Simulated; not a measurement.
The cell is K2Se (Fm-3m) from a database structure; cell and atoms were relaxed with r2SCAN. The symmetry is Fm-3m (No. 225, cubic); a = 7.681 Å in the conventional setting, 37.76 Å³ an atom. K is surrounded by 4 Se at 3.33 Å; Se is surrounded by 8 K at 3.33 Å.

```
K Se
1.0
     0.00000    3.84048    3.84048
     3.84048    0.00000    3.84048
     3.84048    3.84048    0.00000
K Se
2 1
Direct
  0.25000 0.25000 0.25000
  0.75000 0.75000 0.75000
  0.00000 0.00000 0.00000
```

The questions ask for values computed with a PAW code on this geometry. Calculated for a static, non-magnetic cell.

Given (6×6×6 mesh): With LDA the valence top lies at X and the conduction bottom at Γ, 1.89 eV higher; the smallest vertical gap, at Γ, is 2.03 eV.

Problem. How does the gap change from LDA to PBE+SOC (6×6×6)?

Solution. With PBE+SOC the valence top lies at X and the conduction bottom at Γ, 2.05 eV higher; the smallest vertical gap, at Γ, is 2.19 eV. Spin-orbit coupling itself accounts for -0.09 eV. The gap differs by +0.16 eV from LDA's.

Problem. How does the gap change from LDA to r2SCANh (4×4×4)?

Solution. r2SCANh gives an indirect gap of 3.07 eV, from X to Γ; the least direct gap is 3.19 eV at Γ. The gap differs by +1.18 eV from LDA's.

Problem. Estimate the gap with PBE0 on 4×4×4.

Solution. PBE0 gives an indirect gap of 3.69 eV, from U to Γ; the least direct gap is 3.80 eV at Γ. The gap differs by +1.80 eV from LDA's.

Problem. What does G0W0@PBE with 839 empty bands, a screening cutoff of 220 eV and a 4×4×4 mesh give?

Solution. 3.72 eV (the shift on the mesh added to PBE's least gap). Over the mesh points the PBE gap of 2.15 eV becomes a quasiparticle gap of 3.72 eV (X to Γ), a change of +1.57 eV. Renormalisation factors Z lie between 0.74 and 0.82. No extrapolation in bands, cutoff or mesh was made for G0W0.

Problem. What are ε∞ and the Born charges with r2SCAN?

Solution. The electronic dielectric tensor ε∞ is 3.07 in all directions. Born charges, averaged over directions: K +0.95, Se -1.90 e.

Problem. What fraction of exact exchange does the dielectric-dependent hybrid take (1/ε∞ of PBE, averaged over directions)?

Solution. 0.303.

Problem. What do these levels agree on?

Solution. Set against the finite-basis gap of 3.72 eV from G0W0@PBE (839 empty bands, 220 eV, 4×4×4), the closest functional is PBE0, which differs by -0.03 eV. The others: DDH-PBE0 +0.30, r2SCANh -0.65, HSE06 -0.71, r2SCAN -1.18, PBE -1.57, LDA -1.83 eV. The yardstick's own error is a tenth of an eV or more. r2SCAN covers 46 % of the step from PBE to HSE06. Spin-orbit coupling moves the least or the direct gap by up to 0.10 eV, so it is at the margin where a tenth of an eV counts. Among these functionals the gap stays indirect.

Only the levels marked +SOC include spin-orbit coupling.

The meshes of the hybrids are coarse, so their gaps aren't converged to the digits shown.

Set aside, since their points miss a band edge that the other levels read or their mesh is too coarse: LC-ωPBE.

Time and hardware: 14 timed runs behind this (inputs of 3 atoms) needed 1.2 to 67 s of wall time each (median 25 s), on 2 threads of AMD EPYC 7R13 (Zen 3), plus one NVIDIA H100 GPU for 7 of the runs. Of these: LDA single point, 1.2 s on 2 threads; PBE band structure, 2.2 s on 2 threads; PBE relaxation, 3.6 s on 2 threads; r2SCAN relaxation, 8.6 s on 2 threads; HSE06 single point, 38 s on one NVIDIA H100 GPU, with 2 threads; r2SCANh single point, 38 s on one NVIDIA H100 GPU, with 2 threads. Launch command of the longest: `dft run input.yaml --threads 2 --pin off --max-ram 29491MiB --backend cpu --events-out ev --progress --plain --runs-dir out`. The times give a sense of scale, and aren't a controlled comparison. The hosts were shared, so the times are rough. The program was a development build.
